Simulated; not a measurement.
Crystal: NbC (Niobocarbide).

```
Nb C
1.0
     0.00000    2.23455    2.23455
     2.23455    0.00000    2.23455
     2.23455    2.23455    0.00000
Nb C
1 1
Cartesian
  0.0000 0.0000 0.0000
  2.2346 2.2346 2.2346
```

Program: an electronic-structure code. Alike in all runs: cell as given.

Order these runs on this cell by their pressure, lowest first.
A. level BLYP+D3(BJ); potentials or basis PseudoDojo standard (PBE files); spin SOC, no magnetisation; k mesh 10 × 10 × 10; cutoff (eV) 1116; smearing fermi-dirac 0.15 eV
B. level PBE; potentials or basis built-in PAW; spin off; k mesh 10 × 10 × 10; cutoff (eV) 420; smearing fermi-dirac 0.05 eV
C. level PBE0+D3(BJ); potentials or basis PseudoDojo standard (PBE files); spin off; k mesh 7 × 7 × 7; cutoff (eV) 1116; smearing cold 0.15 eV; other keys scf.occupations.method = cold; scf.occupations.width = 0.15

C (-9.5 GPa), A (-1.3 GPa), B (3.2 GPa).

Caveats: the potentials were made for another functional, which shifts forces and pressure (some runs); pairwise dispersion overbinds metals, which lowers pressure and volume (some runs); the thresholds are loose for stress (some runs).

Run times: 3 timed runs behind this (inputs of 2 atoms) took 1 to 95 s of wall time each, on one thread of Arm Neoverse V1 or Intel Xeon at 2.3 GHz. Among them: PBE single point, 1 s. The hosts were shared, and the program was a development build.
